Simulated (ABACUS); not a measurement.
MgAl2C2:

```xyz
5
Lattice="3.3770 0.0000 0.0000 -1.6885 2.9246 0.0000 0.0000 0.0000 5.8170" Properties=species:S:1:pos:R:3 pbc="T T T"
Al    1.6885    0.9749    3.6222
Al    0.0000    1.9497    2.1948
Mg    0.0000    0.0000    0.0000
C     1.6885    0.9749    1.5438
C     0.0000    1.9497    4.2732
```

- Program: ABACUS 3.10.1
- Task: single point
- Functional: PBE
- Potentials or basis: PseudoDojo NC SR 0.4.1 PBE standard
- Cutoff: 1143 eV
- Density cutoff: 4572 eV
- Basis: plane waves
- k mesh: 9 × 9 × 5
- Occupations: fermi-dirac, width 0.05 eV
- Spin: no spin polarisation

On this cell: pressure 3.0 GPa; largest force 3.072 eV/Å; band gap on the k mesh 1.64 eV, indirect (least direct gap 2.58 eV).

The same run follows on a disturbed copy (atoms moved at random, drawn with an rms of 0.05 Å):

```xyz
5
Lattice="3.3770 0.0000 0.0000 -1.6885 2.9246 0.0000 0.0000 0.0000 5.8170" Properties=species:S:1:pos:R:3 pbc="T T T"
Al    1.6509    0.9017    3.6393
Al    0.0148    1.9026    2.1704
Mg    0.0441    0.0651    0.0315
C     1.6640    0.9846    1.5399
C    -0.0210    1.9217    4.2724
```

Problem. What does the disturbed cell give?

Solution. The energy moves by -8.7 meV/atom; pressure 2.9 GPa; largest force 2.934 eV/Å; band gap on the k mesh 1.55 eV, indirect (least direct gap 2.59 eV).

Forces on the atoms (eV/Å):
```
Al   0.469  0.756  2.796
Al  -0.678  0.479 -2.395
Mg  -0.160 -0.275 -0.278
C    0.422 -0.569  0.720
C   -0.053 -0.391 -0.844
```

Stress tensor (GPa, compression positive):
```
 3.55 -1.50  0.41
-1.50  3.87  1.18
 0.41  1.18  1.20
```

Caveats: there are fewer bands than atomic start orbitals, so a level may be missed at k points of high symmetry; an odd mesh through Γ misses points on the zone boundary, where band edges often lie; forces of over 1 eV/Å show positions far from the minimum, so gaps and moduli don't describe the material at rest (some runs).

Cost: of two timed runs behind this (PBE single point; inputs of 5 atoms), the shorter needed 15 s of wall time and the longer 54 s, on 4 MPI ranks of Intel Xeon 6975P-C (Granite Rapids). Launch command: `OMP_NUM_THREADS=1 mpirun -np 4 abacus > log`. The hosts were shared with other jobs.
